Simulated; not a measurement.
## TaSeS: the effect of target pressure

The system is TaSeS.

```
Ta Se S
1.0
     3.43333    0.00000    0.00000
    -1.71666    2.97335    0.00000
     0.00000    0.00000    6.39995
Ta Se S
1 1 1
Cartesian
  0.0000 0.0000 0.0678
  1.7167 0.9911 4.7610
  0.0000 1.9822 1.5712
```

The cell comes from a database or a generator and needn't be the stable form of this composition.

Alike in all runs:

```yaml
Program: an electronic-structure code
Task: relaxation of cell and atoms
Functional: PBEsol
Potentials_or_basis: built-in PAW
Cutoff: "420 eV (not typed: the program's choice for these potentials)"
k_mesh: 9 × 9 × 4
Occupations: fermi-dirac, width 0.05 eV
Spin: no spin polarisation
```

Each run relaxes the cell or the atoms first.

```csv
target pressure,relaxed volume (Å³/atom)
0 GPa,20.06
2 GPa,19.07
5 GPa,18.20
10 GPa,?
20 GPa,15.98
30 GPa,15.11
```

Q: What does the run with target pressure 10 GPa give?

A: Relaxed volume 17.24 Å³/atom.

Worked out: In Murnaghan's law V^(-B') rises as a straight line in P. The other rows fit best with B' = 6.2, V0 = 19.99 Å³/atom and B0 = 40 GPa, which gives 17.20 Å³/atom at 10 GPa, against the run's 17.24.

Caveats: the plane-wave basis is chosen anew once the cell has moved, so the energies of steps on either side of that aren't comparable; this functional lacks dispersion, which binds the layers, so the pressure and a relaxed spacing across them are unreliable; the PAW data sets come from PBE, with cores solved anew for the run's functional, which leaves a small shift of forces and pressure; the volume moved by over 15 % (some runs).

Run times: 6 timed runs behind this (PBEsol cell relaxation; inputs of 3 atoms) took 26 to 33 s of wall time each (median 30 s), on 2 threads of Arm Neoverse V1. Launch command: `dft run input.yaml --threads 2 --pin off --max-ram 5632MiB --backend cpu --events-out ev --progress --plain --runs-dir out`. The hosts were shared, and the program was a development build.
